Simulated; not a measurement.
# Band table of NaInSe2

```
Na In Se
1.0
     1.99843    1.15379    6.95269
    -1.99843    1.15379    6.95269
     0.00000   -2.30759    6.95269
Na In Se
1 1 2
Direct
  0.50000 0.50000 0.50000
  0.00000 0.00000 0.00000
  0.74074 0.74074 0.74074
  0.25926 0.25926 0.25926
```

Atom numbers follow the list: Na1, In2, Se3, Se4.

Structure from Materials Project entry mp-22473 (possibly hypothetical), not relaxed further.

No spin–orbit coupling, which matters for the heavy atoms here.

Level of theory: DFT, r2SCAN, all-electron LAPW, scalar-relativistic.

Settings: a Γ-centred 7×7×7 k mesh, Fermi–Dirac smearing of 0.03 eV, basis error target 0.5 meV/atom, no spin polarisation.

Path points, in fractions of the reciprocal vectors: Γ (0.000, 0.000, 0.000), T (0.500, 0.500, 0.500), H2 (0.815, 0.185, 0.500), H0 (0.500, -0.185, 0.185), L (0.500, 0.000, 0.000), S0 (0.343, -0.343, 0.000), S2 (0.657, 0.000, 0.343), F (0.500, 0.000, 0.500). Levels in eV from the valence-band top; bands 27 to 45, counted from the lowest band of the run. The gap is 1.49 eV.

```
# k(1/Å) point b27 b28 b29 b30 b31 b32 b33 b34 b35 b36 b37 b38 b39 b40 b41 b42 b43 b44 b45
0.000 Γ -14.43 -14.43 -14.37 -14.33 -14.33 -13.15 -12.11 -4.71 -0.42 -0.32 -0.32 -0.16 -0.16 1.70 3.98 6.01 6.01 7.22 9.03
0.056 - -14.43 -14.43 -14.37 -14.33 -14.33 -13.15 -12.11 -4.69 -0.49 -0.33 -0.33 -0.16 -0.16 1.77 3.98 6.01 6.01 7.21 9.04
0.113 - -14.43 -14.43 -14.37 -14.33 -14.33 -13.14 -12.13 -4.64 -0.68 -0.34 -0.34 -0.14 -0.14 1.95 3.99 6.01 6.01 7.17 9.08
0.169 - -14.43 -14.43 -14.37 -14.33 -14.33 -13.12 -12.15 -4.55 -0.92 -0.36 -0.36 -0.13 -0.13 2.18 4.00 6.03 6.03 7.13 8.98
0.226 - -14.43 -14.43 -14.37 -14.33 -14.33 -13.10 -12.18 -4.45 -1.19 -0.37 -0.37 -0.11 -0.11 2.42 4.02 6.04 6.04 7.07 8.86
0.282 - -14.43 -14.43 -14.37 -14.33 -14.33 -13.09 -12.21 -4.33 -1.45 -0.39 -0.39 -0.09 -0.09 2.65 4.03 6.05 6.05 7.02 8.73
0.339 - -14.43 -14.43 -14.37 -14.33 -14.33 -13.07 -12.23 -4.21 -1.67 -0.40 -0.40 -0.08 -0.08 2.83 4.04 6.06 6.06 6.99 8.63
0.395 - -14.43 -14.43 -14.37 -14.33 -14.33 -13.06 -12.25 -4.13 -1.82 -0.41 -0.41 -0.07 -0.07 2.94 4.05 6.07 6.07 6.96 8.55
0.452 T -14.43 -14.43 -14.37 -14.33 -14.33 -13.05 -12.26 -4.10 -1.87 -0.41 -0.41 -0.07 -0.07 2.98 4.05 6.07 6.07 6.95 8.53
0.576 - -14.44 -14.42 -14.37 -14.33 -14.33 -13.02 -12.21 -4.11 -1.85 -0.68 -0.58 -0.19 -0.06 3.14 4.32 5.97 6.17 6.86 8.47
0.699 - -14.48 -14.42 -14.36 -14.34 -14.33 -12.92 -12.09 -4.16 -1.85 -1.19 -1.03 -0.35 -0.16 3.32 4.88 5.94 6.33 6.77 8.11
0.823 - -14.54 -14.42 -14.35 -14.34 -14.32 -12.76 -11.92 -4.30 -2.14 -1.67 -1.27 -0.55 -0.37 3.26 5.30 6.20 6.25 6.95 7.60
0.947 - -14.60 -14.43 -14.35 -14.34 -14.31 -12.55 -11.74 -4.53 -2.66 -2.03 -1.23 -0.79 -0.62 3.05 5.23 6.39 6.64 6.89 7.26
1.071 - -14.64 -14.45 -14.35 -14.33 -14.30 -12.31 -11.58 -4.81 -3.11 -2.30 -1.37 -0.85 -0.82 2.84 4.96 6.66 6.75 7.01 7.39
1.195 - -14.66 -14.48 -14.35 -14.33 -14.30 -12.06 -11.48 -5.06 -3.38 -2.58 -1.75 -0.88 -0.80 2.69 4.81 6.59 7.02 7.45 7.61
1.318 - -14.65 -14.52 -14.34 -14.32 -14.30 -11.83 -11.46 -5.21 -3.42 -2.85 -2.16 -0.86 -0.81 2.65 4.91 6.57 7.40 7.75 7.75
1.442 H2 -14.62 -14.57 -14.33 -14.32 -14.31 -11.65 -11.53 -5.25 -3.28 -3.03 -2.53 -0.89 -0.83 2.73 5.27 6.48 7.57 7.92 7.92
1.482 - -14.61 -14.58 -14.33 -14.32 -14.31 -11.64 -11.54 -5.25 -3.26 -3.05 -2.56 -0.90 -0.83 2.74 5.33 6.43 7.53 7.90 8.05
1.521 - -14.61 -14.58 -14.33 -14.33 -14.31 -11.63 -11.54 -5.25 -3.23 -3.08 -2.57 -0.90 -0.83 2.75 5.43 6.32 7.49 7.90 8.23
1.561 - -14.61 -14.58 -14.33 -14.33 -14.31 -11.62 -11.55 -5.25 -3.20 -3.11 -2.58 -0.91 -0.84 2.76 5.53 6.19 7.47 7.91 8.38
1.601 - -14.61 -14.58 -14.33 -14.33 -14.31 -11.62 -11.55 -5.25 -3.16 -3.14 -2.58 -0.91 -0.84 2.76 5.59 6.12 7.46 7.91 8.46
1.641 - -14.61 -14.58 -14.33 -14.33 -14.31 -11.62 -11.55 -5.25 -3.20 -3.11 -2.58 -0.91 -0.84 2.76 5.53 6.19 7.47 7.91 8.38
1.680 - -14.61 -14.58 -14.33 -14.33 -14.31 -11.63 -11.54 -5.25 -3.23 -3.08 -2.57 -0.90 -0.83 2.75 5.43 6.32 7.49 7.90 8.23
1.720 - -14.61 -14.58 -14.33 -14.32 -14.31 -11.64 -11.54 -5.25 -3.26 -3.05 -2.56 -0.90 -0.83 2.74 5.33 6.43 7.53 7.90 8.05
1.760 H0 -14.62 -14.57 -14.33 -14.32 -14.31 -11.65 -11.53 -5.25 -3.28 -3.03 -2.53 -0.89 -0.83 2.73 5.27 6.48 7.57 7.92 7.92
1.832 - -14.60 -14.59 -14.33 -14.33 -14.31 -11.60 -11.57 -5.24 -3.18 -3.06 -2.67 -0.95 -0.83 2.82 5.57 6.39 7.40 8.04 8.11
1.905 - -14.63 -14.56 -14.34 -14.32 -14.31 -11.68 -11.51 -5.23 -3.18 -3.01 -2.65 -1.00 -0.85 2.90 5.91 6.28 7.16 8.02 8.07
1.978 - -14.66 -14.52 -14.35 -14.31 -14.31 -11.77 -11.46 -5.22 -3.29 -2.87 -2.48 -1.00 -0.89 2.93 6.21 6.24 6.81 7.73 7.92
2.050 - -14.69 -14.48 -14.35 -14.31 -14.31 -11.86 -11.43 -5.22 -3.42 -2.66 -2.32 -0.94 -0.93 2.84 6.22 6.31 6.48 7.63 7.69
2.123 - -14.71 -14.45 -14.36 -14.31 -14.30 -11.94 -11.42 -5.23 -3.52 -2.39 -2.20 -0.99 -0.79 2.65 5.77 6.35 6.57 7.49 7.75
2.196 - -14.72 -14.42 -14.37 -14.30 -14.30 -12.01 -11.40 -5.24 -3.60 -2.14 -2.12 -1.06 -0.61 2.41 5.30 6.55 6.57 7.36 7.97
2.269 - -14.73 -14.40 -14.37 -14.30 -14.29 -12.05 -11.40 -5.25 -3.65 -2.12 -1.88 -1.12 -0.45 2.21 4.97 6.55 6.75 7.32 8.15
2.341 L -14.74 -14.40 -14.37 -14.30 -14.29 -12.06 -11.40 -5.26 -3.67 -2.11 -1.78 -1.16 -0.39 2.13 4.86 6.54 6.83 7.33 8.21
2.456 - -14.73 -14.40 -14.37 -14.31 -14.29 -12.13 -11.41 -5.18 -3.59 -2.19 -1.75 -1.06 -0.38 2.19 4.90 6.50 6.98 7.32 7.73
2.571 - -14.70 -14.40 -14.37 -14.31 -14.30 -12.29 -11.46 -4.97 -3.37 -2.31 -1.63 -0.88 -0.33 2.38 4.99 6.51 7.11 7.30 7.46
2.686 - -14.65 -14.40 -14.36 -14.32 -14.31 -12.50 -11.56 -4.73 -3.07 -2.24 -1.45 -0.70 -0.26 2.66 4.97 6.57 6.97 7.22 7.75
2.801 - -14.59 -14.40 -14.36 -14.33 -14.32 -12.71 -11.70 -4.58 -2.67 -1.89 -1.22 -0.58 -0.19 2.95 4.76 6.36 7.02 7.18 8.10
2.916 - -14.53 -14.41 -14.36 -14.34 -14.32 -12.89 -11.85 -4.57 -2.10 -1.36 -0.96 -0.50 -0.12 3.01 4.60 5.83 6.71 7.51 8.39
3.031 - -14.48 -14.42 -14.36 -14.34 -14.33 -13.03 -11.98 -4.63 -1.41 -0.78 -0.69 -0.45 -0.09 2.60 4.62 5.39 6.36 7.73 8.30
3.146 - -14.44 -14.42 -14.37 -14.33 -14.33 -13.12 -12.07 -4.69 -0.71 -0.45 -0.43 -0.31 -0.11 2.02 4.21 5.71 6.10 7.45 8.73
3.261 Γ -14.43 -14.43 -14.37 -14.33 -14.33 -13.15 -12.11 -4.71 -0.42 -0.32 -0.32 -0.16 -0.16 1.70 3.98 6.01 6.01 7.22 9.03
3.396 - -14.44 -14.42 -14.37 -14.33 -14.33 -13.11 -12.06 -4.68 -0.80 -0.61 -0.42 -0.22 -0.18 2.11 4.29 5.61 6.15 7.53 8.64
3.531 - -14.49 -14.42 -14.36 -14.34 -14.33 -12.99 -11.93 -4.61 -1.59 -1.28 -0.52 -0.36 -0.25 2.79 4.93 5.07 6.56 7.98 8.06
3.665 - -14.55 -14.42 -14.35 -14.35 -14.32 -12.80 -11.76 -4.56 -2.28 -2.01 -0.80 -0.68 -0.21 3.20 4.93 5.51 6.98 7.70 8.30
3.800 - -14.61 -14.44 -14.35 -14.34 -14.31 -12.54 -11.59 -4.63 -2.70 -2.62 -1.20 -1.07 -0.20 3.24 5.23 6.01 7.05 7.62 8.21
3.934 - -14.65 -14.46 -14.35 -14.33 -14.30 -12.25 -11.46 -4.85 -3.02 -2.84 -1.67 -1.40 -0.25 3.16 5.60 6.42 7.09 7.84 7.89
4.069 - -14.66 -14.50 -14.34 -14.33 -14.30 -11.97 -11.42 -5.08 -3.17 -2.96 -2.15 -1.45 -0.41 3.05 5.79 6.70 7.31 7.61 7.85
4.204 - -14.63 -14.55 -14.34 -14.32 -14.31 -11.73 -11.48 -5.21 -3.12 -3.08 -2.58 -1.23 -0.62 2.92 5.71 6.60 7.58 7.60 8.03
4.338 S0 -14.61 -14.58 -14.33 -14.33 -14.31 -11.62 -11.55 -5.25 -3.16 -3.14 -2.58 -0.91 -0.84 2.76 5.59 6.12 7.46 7.91 8.46
4.376 - -14.61 -14.59 -14.33 -14.33 -14.31 -11.61 -11.56 -5.25 -3.18 -3.12 -2.60 -0.92 -0.83 2.77 5.56 6.18 7.47 7.91 8.39
4.415 - -14.60 -14.59 -14.33 -14.33 -14.31 -11.60 -11.56 -5.25 -3.20 -3.09 -2.61 -0.92 -0.83 2.78 5.50 6.29 7.48 7.92 8.26
4.453 - -14.60 -14.59 -14.33 -14.33 -14.31 -11.60 -11.57 -5.25 -3.21 -3.07 -2.63 -0.93 -0.83 2.78 5.46 6.39 7.48 7.95 8.13
4.491 - -14.60 -14.59 -14.33 -14.33 -14.31 -11.60 -11.57 -5.25 -3.21 -3.06 -2.63 -0.93 -0.83 2.79 5.44 6.43 7.48 7.99 8.05
4.529 - -14.60 -14.59 -14.33 -14.33 -14.31 -11.60 -11.57 -5.25 -3.21 -3.07 -2.63 -0.93 -0.83 2.78 5.46 6.39 7.48 7.95 8.13
4.567 - -14.60 -14.59 -14.33 -14.33 -14.31 -11.60 -11.56 -5.25 -3.20 -3.09 -2.61 -0.92 -0.83 2.78 5.50 6.29 7.48 7.92 8.26
4.605 - -14.61 -14.59 -14.33 -14.33 -14.31 -11.61 -11.56 -5.25 -3.18 -3.12 -2.60 -0.92 -0.83 2.77 5.56 6.18 7.47 7.91 8.39
4.644 S2 -14.61 -14.58 -14.33 -14.33 -14.31 -11.62 -11.55 -5.25 -3.16 -3.14 -2.58 -0.91 -0.84 2.76 5.59 6.12 7.46 7.91 8.46
4.705 - -14.63 -14.55 -14.34 -14.32 -14.31 -11.69 -11.49 -5.26 -3.29 -3.10 -2.39 -0.91 -0.77 2.66 5.58 5.88 7.20 7.78 8.77
4.767 - -14.66 -14.52 -14.34 -14.31 -14.31 -11.78 -11.45 -5.28 -3.43 -2.97 -2.19 -0.94 -0.65 2.53 5.62 5.64 6.85 7.50 9.15
4.829 - -14.68 -14.49 -14.35 -14.31 -14.31 -11.86 -11.42 -5.30 -3.55 -2.78 -2.02 -0.91 -0.56 2.36 5.36 5.75 6.48 7.16 9.55
4.891 - -14.70 -14.46 -14.36 -14.31 -14.30 -11.93 -11.40 -5.32 -3.65 -2.56 -1.90 -0.80 -0.49 2.15 5.08 5.89 6.18 6.84 9.73
4.953 - -14.72 -14.44 -14.36 -14.30 -14.30 -11.99 -11.38 -5.35 -3.74 -2.32 -1.84 -0.62 -0.44 1.92 4.79 5.81 6.21 6.58 9.70
5.015 - -14.73 -14.41 -14.37 -14.30 -14.29 -12.04 -11.37 -5.37 -3.80 -2.09 -1.83 -0.44 -0.42 1.71 4.53 5.63 6.40 6.42 9.55
5.077 - -14.73 -14.40 -14.37 -14.30 -14.29 -12.07 -11.37 -5.38 -3.83 -1.92 -1.82 -0.42 -0.30 1.55 4.35 5.52 6.30 6.61 9.38
5.139 F -14.74 -14.40 -14.37 -14.30 -14.29 -12.08 -11.37 -5.39 -3.84 -1.86 -1.82 -0.42 -0.25 1.49 4.28 5.48 6.26 6.68 9.31
```

Timing: the run behind this (4 atoms in its input) took 1.7 min of wall time on one thread (processor not recorded). Launch command: `dft run input.yaml --threads 1 --pin off --max-ram 4096MiB --backend cpu --events-out ev --progress --plain --runs-dir out`. The program was a development build.
